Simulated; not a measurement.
A crystal relaxed with r2SCAN in a plane-wave code has space group Pnnm (No. 58) and a = 4.148 Å, b = 4.683 Å, c = 2.832 Å.

```
atom  site       x       y       z
  Xx    2a  0.5000  0.5000  0.5000
   H    2c  0.5000  0.0000  0.5000
   O    4g  0.7389  0.1458  0.5000
```

r2SCAN gives a direct gap of 7.13 eV at Γ. The HSE06 gap is direct at Γ: 8.10 eV. Meshes: r2SCAN 6×6×10, HSE06 4×4×6. r2SCAN's ε∞ is 3.2, 3.1 and 2.9 along x, y and z.

Task: Which element is Xx?
A. Tl
B. In
C. Ga
D. Al

Result: D. Xx is Al: an 8-atom cell of AlO2H (Pnnm) from a materials database. Al has 6 O at 1.91–1.93 Å; H has 2 O at 1.20 Å; O has 1 H at 1.20 Å and 3 Al at 1.91–1.93 Å.

No spin polarisation and no zero-point or thermal motion.

The meshes of the hybrids are coarse, so their gaps aren't converged to the digits shown.

Run times: 7 timed runs behind this (inputs of 8 atoms) took 5.9 s to 1.8 min of wall time each (median 33 s), on 4 threads of AMD EPYC (Zen 3). The hosts were shared, so the times are rough. The program was a development build.
